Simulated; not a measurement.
The following input was run with an electronic-structure code.

```yaml
crystal:
  lattice:
    - [3.9175984287, 0.0, 0.0]
    - [0.0, 5.5403208297, 0.0]
    - [0.0, 0.0, 24.7939960717]
  atoms:
    - { symbol: In, position: [0.5, 0.5, 0.3024925864] }
    - { symbol: P, position: [0.5, 0.0, 0.3024925864] }
    - { symbol: In, position: [0.0, 0.0, 0.3814955519] }
    - { symbol: P, position: [0.0, 0.5, 0.3814955519] }
    - { symbol: In, position: [0.5, 0.5, 0.4604985173] }
    - { symbol: P, position: [0.5, 0.0, 0.4604985173] }
    - { symbol: In, position: [0.0, 0.0, 0.5395014827] }
    - { symbol: P, position: [0.0, 0.5, 0.5395014827] }
    - { symbol: In, position: [0.5, 0.5, 0.6185044481] }
    - { symbol: P, position: [0.5, 0.0, 0.6185044481] }
    - { symbol: In, position: [0.0, 0.0, 0.6975074136] }
    - { symbol: P, position: [0.0, 0.5, 0.6975074136] }
basis:
  ecutwfc: 420
kpoints:
  mp_grid: { grid: [9, 6, 1] }
hamiltonian:
  xc: pbe
scf:
  occupations: { method: gaussian, width: 0.1 }
  max_iter: 83
output:
  forces: true
  stress: true
  eigenvalues: true
efield:
  axis: 3
  dipole_correction: true
  ramp_width: 0.04
  ramp_position: 0.648
```

Run as
```bash
dft run input.yaml --threads 1 --pin off --max-ram 2560MiB --backend cpu --events-out ev --progress --plain --runs-dir out
```

These are results of DFT PBE, scalar-relativistic, plane waves, PAW, not measurements.

Abridged output:

```
Pseudopotentials: kind: paw
Pseudopotential: In, paw, valence charge 13, recommended cutoff 420 eV (normal)
Pseudopotential: P, paw, valence charge 5, recommended cutoff 420 eV (normal)
Functional definition: PBE
Crystal: 12 atoms, lattice volume = 538.148 Å³
Basis set: ecut = 420 eV, 10525 PW (Γ), exchange–correlation on 54×80×360 points (8 copies of the dense FFT grid, shifted against one another)
Bands: 66, of which v1, the nominal top of the filled ones, is band 54 counted from 1 (53 counted from 0)
Symmetry: 4 space group operations
k-points: 20 of 54
Initial density: superposition of atomic densities (neutral atoms: chi_scale 0, normalization atom), corrected by the library's trained network
Initial wavefunctions: pseudopotential atomic-orbital guess
Functional: x = pbe(κ = 0.804, μ = 0.21951497), c = pbe(β = 0.06672455)
Error: efield: ion 10 (In) at fractional coordinate 0.6975 along the field axis lies inside the sawtooth ramp with 2 of the planes that the density is read on at each end, [0.6369, 0.6991] — the ramp must sit in vacuum (an ion there feels the fictitious reversed slope); set or move the ramp (efield.ramp_position / ramp_width) or move the geometry
```

The input was rejected before any iteration.

It took 1.3 s on 1 thread of Intel(R) Xeon(R) Processor @ 2.70GHz, with other jobs on the host, peak memory 0.53 GiB.